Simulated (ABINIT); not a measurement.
Runs of ABINIT 10.8.3 (patched build) on CaSi2. Symmetry: P-3m1, No. 164, trigonal system. The conventional cell has a = 3.850 Å, b = 3.850 Å, c = 5.200 Å, α = 90.00°, β = 90.00°, γ = 120.00°. Around Ca (site symmetry -3m) lie 6 Si at 3.04 Å. Si (site symmetry 3m) is surrounded by 3 Si at 2.45 Å. Measurements of this composition are mostly on another form, of space group No. 166.

```csv
task,level,potentials or basis,cell,k mesh,cutoff (eV),fine-grid cutoff,gap on the mesh (eV),pressure (GPa),V0 of scaled cells (Å³/atom),B0 (GPa),largest force (eV/Å)
equation of state,PBE,JTH PAW PBE v2.0,as given,8 × 8 × 5,517,1034.03 eV,-,-,21.80,64,-
band structure,rPW86PBE,JTH PAW PBE v2.0,as given,8 × 8 × 5,517,1034.03 eV,none,0.4,-,-,0.76
single point,LDA,JTH PAW LDA v2.0,as given,10 × 10 × 6,463,925.187 eV,none,-,-,-,(b)
band structure,SOGGA,JTH PAW PBE v2.0,as given,8 × 8 × 5,517,1034.03 eV,none,-3.7,-,-,0.90
single point,PBEsol,JTH PAW PBE v2.0,as given,5 × 5 × 3,517,1034.03 eV,0.42,-2.9,-,-,(a)
equation of state,RPBE,JTH PAW PBE v2.0,as given,8 × 8 × 5,517,1034.03 eV,-,-,22.37,60,-
single point,PBE,JTH PAW PBE v2.0,"atoms moved at random, drawn with an rms of 0.05 Å",8 × 8 × 5,517,1034.03 eV,none,-1.3,-,-,1.25
band structure,HCTH407,JTH PAW PBE v2.0,as given,8 × 8 × 5,517,1034.03 eV,none,-1.0,-,-,1.12
single point,PBE,JTH PAW PBE v2.0,as given,8 × 8 × 5,517,1034.03 eV,none,-1.3,-,-,0.86
band structure,LDA,PseudoDojo NC SR LDA v0.4.1 standard,as given,8 × 8 × 5,980,-,none,-4.9,-,-,0.85
band structure,WC,JTH PAW PBE v2.0,as given,8 × 8 × 5,517,1034.03 eV,none,-3.0,-,-,0.85
```

Alike in all rows: no spin polarisation; smearing fermi-dirac 0.05 eV.

Task: Fill in the values left out.

Result: (a) 0.79; (b) 0.81.

Caveats: the PAW data sets were made with another functional, which shifts forces and pressure a little (some runs); pressures at fixed basis lie under the slope of the energies (some runs); the cell was scaled at fixed shape and fractional positions, which overstates the stiffness of a crystal with free parameters, most of all of layers and chains (some runs); an odd mesh through Γ misses points on the zone boundary, where band edges often lie (some runs).

A gap of «none» marks a metal or a gap under the smearing width.

Time and hardware: 11 timed runs behind this (inputs of 3 atoms) took 29 s to 3.7 min of wall time each (median 2.5 min), on one thread of Arm Neoverse V1 or Arm Neoverse V2. For example: PBEsol single point, 29 s; PBE single point (2 runs), 47 s to 2.9 min each; HCTH407 band structure, 2.1 min; WC band structure, 2.5 min; rPW86PBE band structure, 3.1 min; PBE equation of state, 3.7 min. Launch command: `abinit run.abi > log 2>&1`. This isn't a like-for-like benchmark. The hosts were shared, so the times are rough.
